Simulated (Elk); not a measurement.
YAs (Fm-3m): loss function against momentum transfer

```yaml
crystal:
  lattice:
    - [0.00000, 2.90500, 2.90500]
    - [2.90500, 0.00000, 2.90500]
    - [2.90500, 2.90500, 0.00000]
  atoms:
    - { symbol: Y, position: [0.50000, 0.50000, 0.50000] }
    - { symbol: As, position: [0.00000, 0.00000, 0.00000] }
```

Conventional cell: a = 5.810 Å, b = 5.810 Å, c = 5.810 Å, α = 90.00°, β = 90.00°, γ = 90.00°. Around Y (atom 1) lie 6 As at 2.90 Å. As (atom 2) is surrounded by 6 Y at 2.90 Å.

Level of theory, where no other is named: LDA, all-electron APW+lo in Elk 11.2.3 with local patches, scalar-relativistic. k mesh 8×8×8, line width of 0.190 eV, RKmax 7.5. Cell and positions are as listed in the database, not relaxed. The structure is one entry of a database and needn't be the stable phase.

Random-phase approximation with local fields up to 1.8 bohr⁻¹ and an energy cutoff (emaxrf) of 36 eV, q along [110], window to 25 eV, curves smoothed by a further Gaussian of 0.3 eV.

(1) Where does the highest loss peak inside the window lie at each momentum transfer?

(2) Tabulate −Im 1/ε(q, E).

Results:

(1) 

| q (Å⁻¹) | peak (eV) | height |
| --- | --- | --- |
| 0.382 | 17.12 | 2.18 |
| 0.765 | 18.09 | 1.43 |
| 1.147 | 21.02 | 0.94 |

The highest peak can change from one feature to another as q grows.

(2) 

```
E (eV)  q = 0.38  q = 0.76  q = 1.15
   0.8     0.010     0.005     0.006
   1.4     0.030     0.015     0.017
   2.0     0.049     0.031     0.028
   2.6     0.065     0.050     0.044
   3.2     0.073     0.069     0.062
   3.8     0.080     0.084     0.078
   4.4     0.090     0.103     0.100
   5.0     0.099     0.111     0.122
   5.6     0.118     0.121     0.138
   6.2     0.140     0.133     0.150
   6.8     0.139     0.141     0.172
   7.4     0.141     0.170     0.189
   8.0     0.169     0.205     0.209
   8.6     0.217     0.244     0.247
   9.2     0.284     0.321     0.266
   9.8     0.421     0.369     0.272
  10.4     0.540     0.430     0.279
  11.0     0.585     0.462     0.330
  11.6     0.637     0.466     0.358
  12.2     0.703     0.569     0.392
  12.8     0.891     0.713     0.428
  13.4     1.085     0.800     0.451
  14.0     1.137     0.736     0.495
  14.6     1.209     0.754     0.511
  15.2     1.439     0.881     0.555
  15.8     1.668     1.022     0.618
  16.4     1.955     1.274     0.675
  17.0     2.175     1.358     0.760
  17.6     1.982     1.374     0.732
  18.2     1.543     1.424     0.733
  18.8     1.254     1.353     0.747
  19.4     1.020     1.276     0.802
  20.0     0.812     1.180     0.927
  20.6     0.635     0.947     0.910
  21.2     0.451     0.749     0.932
  21.8     0.358     0.619     0.805
  22.4     0.365     0.543     0.773
  23.0     0.378     0.526     0.726
  23.6     0.351     0.445     0.615
  24.2     0.334     0.418     0.532
  24.8     0.328     0.387     0.453
```

Caveats: the listed cell is idealised, measured hot or off later refinements; this read-out of Elk was held against a second program or published values on a few crystals only; spectra summed at the mesh points alone; local fields cut at few waves; the k mesh is coarse, so small wiggles aren't features, and a higher peak can lie above the window.

Time and hardware: 3 timed runs behind this (inputs of 2 atoms) took 6.7 min of wall time each, on one thread of Arm Neoverse N1. Launch command: `OMP_NUM_THREADS=1 elk`. The hosts were shared, so the times are rough.
